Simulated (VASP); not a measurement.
# C3N4 (P-43m) in VASP: notebook

The runs below take C3N4 through density of states, dielectric tensor, optical spectrum, with rSCAN+D4, PBEsol+rVV10, PBE+rVV10.

Program: VASP 6.6.1. These are calculated values, not measurements. Logs are shortened: lines on timing, memory, paths and dates and some standing lists are left out, and cuts for length are marked.

**1. The crystal as given**

The structure is cubic, space group P-43m (No. 215). Conventional cell: a = 3.457 Å, b = 3.457 Å, c = 3.457 Å, α = 90.00°, β = 90.00°, γ = 90.00°. N (site symmetry 3m) is surrounded by 3 C at 1.49 Å. Around C (site symmetry -42m) lie 4 N at 1.49 Å.

The cell comes from a database or a generator and needn't be the stable form of this composition.

**2. Density of states, rSCAN+D4**

Input file run.py:

```python
from ase.calculators.vasp import Vasp
from ase.dft.dos import DOS
from ase.io import read

atoms = read('C3N4.cif')
calc = Vasp(
    directory='calc',
    xc='rscan',
    pp='PBE',
    setups='recommended',
    prec='Accurate',
    encut=520,
    ediff=1e-06,
    ismear=0,
    sigma=0.05,
    lreal=False,
    lasph=True,
    nelm=60,
    algo='Normal',
    isif=2,
    lwave=False,
    lcharg=False,
    lmixtau=True,
    ivdw=13,
    vdw_s6=1.0,
    vdw_s8=0.87728975,
    vdw_a1=0.49116966,
    vdw_a2=5.75859346,
    lorbit=11,
    kpts=[8, 8, 8],
    gamma=True,
    nbands=25,
)
atoms.calc = calc

print('energy (eV):', atoms.get_potential_energy())
print('free energy (eV):', atoms.get_potential_energy(force_consistent=True))
print('forces (eV/A):')
print(atoms.get_forces())
print('stress (eV/A^3, Voigt):', atoms.get_stress())
print('Fermi level (eV):', calc.get_fermi_level())
dos = DOS(calc, width=0.2, window=(-10, 10), npts=301)
print('E - E_F (eV), DOS (1/eV)')
for e, g in zip(dos.get_energies(), dos.get_dos()):
    print(f'{e:8.3f} {g:10.4f}')
```

Input file C3N4.cif:

```cif
data_C3N4
_cell_length_a 3.45676500
_cell_length_b 3.45676500
_cell_length_c 3.45676500
_cell_angle_alpha 90.00000000
_cell_angle_beta 90.00000000
_cell_angle_gamma 90.00000000
_space_group_name_H-M_alt 'P1'
_space_group_name_Hall 'P 1'
_space_group_IT_number 1
loop_
_space_group_symop_operation_xyz
'x,y,z'
loop_
_atom_site_label
_atom_site_type_symbol
_atom_site_symmetry_multiplicity
_atom_site_Wyckoff_symbol
_atom_site_fract_x
_atom_site_fract_y
_atom_site_fract_z
_atom_site_occupancy
N1 N 1 a 0.7543130000 0.2456870000 0.2456870000 1
N2 N 1 a 0.2456870000 0.7543130000 0.2456870000 1
N3 N 1 a 0.7543130000 0.7543130000 0.7543130000 1
N4 N 1 a 0.2456870000 0.2456870000 0.7543130000 1
C1 C 1 a 0.0000000000 0.5000000000 0.0000000000 1
C2 C 1 a 0.5000000000 0.0000000000 0.0000000000 1
C3 C 1 a 0.0000000000 0.0000000000 0.5000000000 1
```

Potentials or basis: VASP PAW PBE potentials, release 64 (N, C).

Run with:

```console
> python run.py
```

What it wrote:

```text
energy (eV): -65.66121572
free energy (eV): -65.66121572
forces (eV/A):
[[ 0.09319277 -0.09319277 -0.09319277]
 [-0.09319277  0.09319277 -0.09319277]
 [ 0.09319277  0.09319277  0.09319277]
 [-0.09319277 -0.09319277  0.09319277]
 [-0.          0.         -0.        ]
 [-0.          0.         -0.        ]
 [-0.          0.         -0.        ]]
stress (eV/A^3, Voigt): [ 0.06182472  0.06182472  0.06182472 -0.         -0.          0.        ]
Fermi level (eV): 9.32908427
E - E_F (eV), DOS (1/eV)
 -10.000     1.4484
  -9.933     1.3535
  -9.867     1.3508
  -9.800     1.3847
  -9.733     1.4298
  -9.667     1.4998
[... 293 lines left out ...]
   9.933     3.3809
  10.000     3.4182
```

Wall time 90 s (1 thread of Intel Xeon 6975P-C (Granite Rapids), shared host); peak memory 0.17 GiB.

What came out:

```
Free energy                                           : -65.6612 eV
Pressure                                              : -9.9 GPa
Largest force                                         : 0.161 eV/Å
Band gap on the k mesh                                : 2.91 eV, direct
Valence electrons inside the program's atomic spheres : N 3.93; C 2.41
Dispersion energy per atom                            : -0.098 eV
```

Forces in eV/Å, atoms in the order of the input:
```
N    0.093 -0.093 -0.093
N   -0.093  0.093 -0.093
N    0.093  0.093  0.093
N   -0.093 -0.093  0.093
C    0.000  0.000  0.000
C    0.000  0.000  0.000
C    0.000  0.000  0.000
```

States per cell in windows of 0.5 eV (zero at the valence-band top; states under -8 eV left out):
| from (eV) | total | N1_p | N2_p | N3_p | N4_p | C5_p | C6_p |
| --- | --- | --- | --- | --- | --- | --- | --- |
| -8.0 | 0.89 | 0.09 | 0.09 | 0.09 | 0.09 | 0.08 | 0.08 |
| -7.5 | 1.52 | 0.16 | 0.16 | 0.16 | 0.16 | 0.13 | 0.13 |
| -7.0 | 1.90 | 0.21 | 0.21 | 0.21 | 0.21 | 0.18 | 0.18 |
| -6.5 | 1.19 | 0.13 | 0.13 | 0.13 | 0.13 | 0.10 | 0.10 |
| -6.0 | 1.21 | 0.13 | 0.13 | 0.13 | 0.13 | 0.08 | 0.08 |
| -5.5 | 0.34 | 0.04 | 0.04 | 0.04 | 0.04 | 0.00 | 0.00 |
| -5.0 | 0.25 | 0.03 | 0.03 | 0.03 | 0.03 | 0.00 | 0.00 |
| -4.5 | 0.12 | 0.01 | 0.01 | 0.01 | 0.01 | 0.00 | 0.00 |
| -4.0 | 0.24 | 0.03 | 0.03 | 0.03 | 0.03 | 0.00 | 0.00 |
| -3.5 | 0.68 | 0.09 | 0.09 | 0.09 | 0.09 | 0.01 | 0.01 |
| -3.0 | 0.33 | 0.04 | 0.04 | 0.04 | 0.04 | 0.00 | 0.00 |
| -2.5 | 0.25 | 0.04 | 0.04 | 0.04 | 0.04 | 0.00 | 0.00 |
| -2.0 | 0.28 | 0.04 | 0.04 | 0.04 | 0.04 | 0.00 | 0.00 |
| -1.5 | 1.28 | 0.20 | 0.20 | 0.20 | 0.20 | 0.02 | 0.02 |
| -1.0 | 1.72 | 0.28 | 0.28 | 0.28 | 0.28 | 0.02 | 0.02 |
| -0.5 | 1.13 | 0.20 | 0.20 | 0.20 | 0.20 | 0.01 | 0.01 |
| 0.0 | 0.03 | 0.01 | 0.01 | 0.01 | 0.01 | 0.00 | 0.00 |
| 0.5 | 0.00 | 0.00 | 0.00 | 0.00 | 0.00 | 0.00 | 0.00 |
| 1.0 | 0.00 | 0.00 | 0.00 | 0.00 | 0.00 | 0.00 | 0.00 |
| 1.5 | 0.00 | 0.00 | 0.00 | 0.00 | 0.00 | 0.00 | 0.00 |
| 2.0 | 0.00 | 0.00 | 0.00 | 0.00 | 0.00 | 0.00 | 0.00 |
| 2.5 | 0.02 | 0.00 | 0.00 | 0.00 | 0.00 | 0.00 | 0.00 |
| 3.0 | 0.05 | 0.00 | 0.00 | 0.00 | 0.00 | 0.01 | 0.01 |
| 3.5 | 0.41 | 0.01 | 0.01 | 0.01 | 0.01 | 0.04 | 0.04 |
| 4.0 | 0.32 | 0.01 | 0.01 | 0.01 | 0.01 | 0.03 | 0.03 |
| 4.5 | 0.44 | 0.01 | 0.01 | 0.01 | 0.01 | 0.04 | 0.04 |
| 5.0 | 0.68 | 0.02 | 0.02 | 0.02 | 0.02 | 0.06 | 0.06 |
| 5.5 | 0.63 | 0.02 | 0.02 | 0.02 | 0.02 | 0.06 | 0.06 |
| 6.0 | 0.96 | 0.03 | 0.03 | 0.03 | 0.03 | 0.07 | 0.07 |
| 6.5 | 1.82 | 0.07 | 0.07 | 0.07 | 0.07 | 0.14 | 0.14 |
| 7.0 | 1.07 | 0.04 | 0.04 | 0.04 | 0.04 | 0.11 | 0.11 |
| 7.5 | 1.27 | 0.05 | 0.05 | 0.05 | 0.05 | 0.11 | 0.11 |

Caveat: the PAW data sets were made with another functional, which shifts forces and pressure a little. A k mesh can miss the band edges.

**3. Dielectric tensor, PBEsol+rVV10 (volume scaled by 0.96)**

Input file INCAR:

```
ALGO = Normal ; BPARAM = 20.0
CPARAM = 0.0093 ; EDIFF = 1E-8
ENCUT = 520 ; GGA = PS
ISIF = 2 ; ISMEAR = -5
IVDW_NL = 2 ; LASPH = True
LCHARG = False ; LEPSILON = True
LREAL = False ; LUSE_VDW = True
LWAVE = False ; NELM = 60
PREC = Accurate ; SIGMA = 0.05
```

Input file C3N4.cif:

```cif
data_C3N4
_cell_length_a 3.41004623
_cell_length_b 3.41004623
_cell_length_c 3.41004623
_cell_angle_alpha 90.00000000
_cell_angle_beta 90.00000000
_cell_angle_gamma 90.00000000
_space_group_name_H-M_alt 'P-43m'
_space_group_name_Hall 'P -4 2 3'
_space_group_IT_number 215
loop_
_space_group_symop_operation_xyz
'x,y,z'
'y,-x,-z'
'-x,-y,z'
'-y,x,-z'
'x,-y,-z'
'y,x,z'
'-x,y,-z'
'-y,-x,z'
'z,x,y'
'-z,y,-x'
'z,-x,-y'
'-z,-y,x'
'-z,x,-y'
'z,y,x'
'-z,-x,y'
'z,-y,-x'
'y,z,x'
'-x,-z,y'
'-y,z,-x'
'x,-z,-y'
'-y,-z,x'
'x,z,y'
'y,-z,-x'
'-x,z,-y'
loop_
_atom_site_label
_atom_site_type_symbol
_atom_site_symmetry_multiplicity
_atom_site_Wyckoff_symbol
_atom_site_fract_x
_atom_site_fract_y
_atom_site_fract_z
_atom_site_occupancy
N1 N 4 e 0.7543130000 0.2456870000 0.2456870000 1
C1 C 3 d 0.0000000000 0.5000000000 0.0000000000 1
```

Input file KPOINTS:

```
k-points
0
Gamma
  8 8 8
```

Input file POSCAR:

```
N  C 
 1.0000000000000000
     3.4100462299999998    0.0000000000000000    0.0000000000000000
     0.0000000000000000    3.4100462299999998    0.0000000000000000
     0.0000000000000000    0.0000000000000000    3.4100462299999998
 N   C  
   4   3
Cartesian
  2.5722422018899898  0.8378040281100099  0.8378040281100099
  0.8378040281100099  0.8378040281100103  2.5722422018899898
  0.8378040281100103  2.5722422018899898  0.8378040281100099
  2.5722422018899898  2.5722422018899898  2.5722422018899898
  0.0000000000000000  1.7050231149999999  0.0000000000000000
  1.7050231149999999  0.0000000000000000  0.0000000000000000
  0.0000000000000000  0.0000000000000000  1.7050231149999999
```

Potentials or basis: VASP PAW PBE potentials, release 64 (N, C).

Run with:

```console
> ase convert -i cif -o vasp C3N4.cif POSCAR
> cat potpaw_PBE.64/N/POTCAR potpaw_PBE.64/C/POTCAR > POTCAR
> mpirun -np 1 vasp_std > vasp.out
```

OUTCAR:

```text
BPARAM = 20.0
   EDIFF = 1E-8
   ENCUT = 520
   GGA = PS
   ISIF = 2
   ISMEAR = -5
   IVDW_NL = 2
   LASPH = True
   LEPSILON = True
   LREAL = False
   NELM = 60
   PREC = Accurate

 ion  position               nearest neighbor table
   1  0.754  0.246  0.246-   5 1.47   6 1.47   7 1.47
   2  0.246  0.246  0.754-   5 1.47   6 1.47   7 1.47
   3  0.246  0.754  0.246-   5 1.47   6 1.47   7 1.47
   4  0.754  0.754  0.754-   5 1.47   6 1.47   7 1.47
   5  0.000  0.500  0.000-   1 1.47   2 1.47   3 1.47   4 1.47
   6  0.500  0.000  0.000-   1 1.47   2 1.47   3 1.47   4 1.47
   7  0.000  0.000  0.500-   1 1.47   2 1.47   3 1.47   4 1.47

  LATTYP: Found a simple cubic cell.
 ALAT       =     3.4100462300

  Lattice vectors:

 A1 = (   3.4100462300,   0.0000000000,   0.0000000000)
 A2 = (   0.0000000000,   3.4100462300,   0.0000000000)
 A3 = (   0.0000000000,   0.0000000000,   3.4100462300)

Analysis of symmetry for initial positions (statically):
=====================================================================
 Subroutine PRICEL returns:
 Original cell was already a primitive cell.

 Routine SETGRP: Setting up the symmetry group for a
 simple cubic supercell.

 Subroutine GETGRP returns: Found 24 space group operations
 (whereof 24 operations were pure point group operations)
 out of a pool of 48 trial point group operations.
[... 805 lines left out ...]
     0.00000  0.00000 -0.00308           (  0.00000  0.00000  0.00000)

 PIEZOELECTRIC TENSOR FIELD DIRECTION 3  (C/m^2)
 -----------------------------------------------------------------------------
     0.00060 -0.88553  0.00000
    -0.88553  0.00060  0.00000
     0.00000  0.00000 -0.00125

 MACROSCOPIC STATIC DIELECTRIC TENSOR (including local field effects in DFT)
 ------------------------------------------------------
           5.292636     0.000000     0.000000
           0.000000     5.292636    -0.000000
           0.000000     0.000000     5.292636
 ------------------------------------------------------

 PIEZOELECTRIC TENSOR (including local field effects)  for field in x, y, z        (e  Angst)
          XX          YY          ZZ          XY          YZ          ZX
  --------------------------------------------------------------------------------
  x    -0.00000    -0.00000     0.00000     0.00000    -2.19052     0.00000
  y    -0.00000     0.00000     0.00000     0.00000    -0.00000    -2.19052
  z    -0.00000    -0.00000    -0.00000    -2.19052     0.00000    -0.00000

 PIEZOELECTRIC TENSOR (including local field effects)  for field in x, y, z        (C/m^2)
          XX          YY          ZZ          XY          YZ          ZX
  --------------------------------------------------------------------------------
  x    -0.00000    -0.00000     0.00000     0.00000    -0.88507     0.00000
  y    -0.00000     0.00000     0.00000     0.00000    -0.00000    -0.88507
  z    -0.00000    -0.00000    -0.00000    -0.88507     0.00000    -0.00000

 BORN EFFECTIVE CHARGES (including local field effects) (in |e|, cummulative output)
 ---------------------------------------------------------------------------------
 ion    1
    1    -1.52720    -0.11552    -0.11552
    2    -0.11552    -1.52720     0.11552
    3    -0.11552     0.11552    -1.52720
 ion    2
    1    -1.52720     0.11552    -0.11552
    2     0.11552    -1.52720    -0.11552
    3    -0.11552    -0.11552    -1.52720
 ion    3
    1    -1.52720    -0.11552     0.11552
    2    -0.11552    -1.52720    -0.11552
    3     0.11552    -0.11552    -1.52720
 ion    4
    1    -1.52720     0.11552     0.11552
    2     0.11552    -1.52720     0.11552
    3     0.11552     0.11552    -1.52720
 ion    5
    1     1.67778    -0.00000     0.00000
    2     0.00000     2.75325     0.00000
    3     0.00000     0.00000     1.67778
 ion    6
    1     2.75325    -0.00000     0.00000
    2    -0.00000     1.67778     0.00000
    3    -0.00000     0.00000     1.67778
 ion    7
    1     1.67778    -0.00000     0.00000
    2     0.00000     1.67778     0.00000
    3    -0.00000     0.00000     2.75325
```

OSZICAR:

```text
N       E                     dE             d eps       ncg     rms          rms(c)
DAV:   1     0.143199717498E+03    0.14320E+03   -0.18659E+04  1400   0.161E+03
DAV:   2    -0.559075529245E+02   -0.19911E+03   -0.19105E+03  2016   0.341E+02
[... 12 lines left out ...]
RMM:   6    -0.498662883506E+00   -0.84710E-03   -0.85977E-05  7404   0.573E-02    0.856E-03
RMM:   7    -0.498729612264E+00   -0.66729E-04   -0.19029E-05  7471   0.137E-02    0.253E-03
RMM:   8    -0.498744028737E+00   -0.14416E-04   -0.13058E-05  7521   0.502E-03    0.119E-03
RMM:   9    -0.498755028721E+00   -0.11000E-04   -0.15493E-05  7520   0.291E-03    0.127E-04
RMM:  10    -0.498755562351E+00   -0.53363E-06   -0.12532E-05  7637   0.112E-03    0.733E-05
RMM:  11    -0.498755483715E+00    0.78636E-07   -0.12457E-05  5716   0.837E-04    0.294E-05
RMM:  12    -0.498755261825E+00    0.22189E-06   -0.11024E-05  5783   0.818E-04    0.498E-06
```

Wall time 7.2 min (1 thread of Intel Xeon 6975P-C (Granite Rapids), shared host); peak memory 0.39 GiB.

What came out:

* Band gap on the k mesh: 2.44 eV, direct
* Electronic dielectric tensor (diagonal): 5.29
* Born charges (mean of the diagonal): N -1.53; C +2.04 e

Levels at points of the mesh, in eV from the valence-band top:
```tsv
k point	band 12	band 13	band 14	band 15	band 16	band 17	band 18	band 19	band 20
(0.00, 0.00, 0.00)	-6.65	-6.65	0.00	0.00	0.00	2.44	2.44	2.44	5.37
(0.50, 0.00, 0.00)	-7.16	-4.37	-3.84	-1.45	-1.45	3.16	5.83	8.50	8.72
(0.50, 0.50, 0.00)	-5.78	-5.15	-4.55	-0.86	-0.86	6.17	6.17	8.20	8.48
(0.50, 0.50, 0.50)	-5.78	-5.78	-0.26	-0.26	-0.26	6.26	6.26	6.26	6.66
```

Electronic dielectric tensor:
```
5.29 0.00 0.00
0.00 5.29 0.00
0.00 0.00 5.29
```

Born effective charge tensors (e):
atom 1, N
```
-1.53 -0.12 -0.12
-0.12 -1.53  0.12
-0.12  0.12 -1.53
```
atom 2, N
```
-1.53  0.12 -0.12
 0.12 -1.53 -0.12
-0.12 -0.12 -1.53
```
atom 3, N
```
-1.53 -0.12  0.12
-0.12 -1.53 -0.12
 0.12 -0.12 -1.53
```
atom 4, N
```
-1.53  0.12  0.12
 0.12 -1.53  0.12
 0.12  0.12 -1.53
```
atom 5, C
```
1.68 0.00 0.00
0.00 2.75 0.00
0.00 0.00 1.68
```
atom 6, C
```
2.75 0.00 0.00
0.00 1.68 0.00
0.00 0.00 1.68
```
atom 7, C
```
1.68 0.00 0.00
0.00 1.68 0.00
0.00 0.00 2.75
```

Caveat: the PAW data sets were made with another functional, which shifts forces and pressure a little.

[end of part 1 of 2]
